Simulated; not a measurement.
## Structures of NaAsF$_{6}$: which is lowest?

Plane-wave DFT with scalar-relativistic PAW potentials, cutoff 420 eV, Γ-centred meshes chosen by cell and gap, Gaussian smearing with energies taken to zero width. Every cell was relaxed (cell and atoms) in a run of its own, within the symmetry of its start. Functional: PBE.

Relaxed structures (starts from databases or built by putting these elements on another compound's sites):
A. Fm-3m, 8 atoms in the computed cell, a = 8.206 Å; sites (symmetry × multiplicity) Na m-3m × 4, As m-3m × 4, F 4m.m × 24; start: database
B. R-3, 8 atoms in the computed cell, a = 5.527 Å, c = 14.311 Å; sites (symmetry × multiplicity) Na -3. × 3, As -3. × 3, F 1 × 18; start: built

Rank them by energy. Could pressure change the order?

| structure | group | E − E(lowest) (meV/atom) | V (Å³/atom) | gap on mesh (eV) |
| --- | --- | --- | --- | --- |
| B | R-3 | 0.0 | 15.78 | 5.27 |
| A | Fm-3m | 3.1 | 17.27 | 5.11 |

B is lowest, 3 meV/atom under A. The lowest is also the densest of these, so pressure wouldn't bring one of the others in at first order. Other structures may lie lower than all of these, and vibrations aren't counted.

Of two timed runs behind this (PBE cell relaxation; inputs of 8 atoms), the shorter needed 3.9 s of wall time and the longer 1.9 min, on 1 to 4 threads of Arm Neoverse V1. The hosts were shared, so the times are rough. The program was a development build.
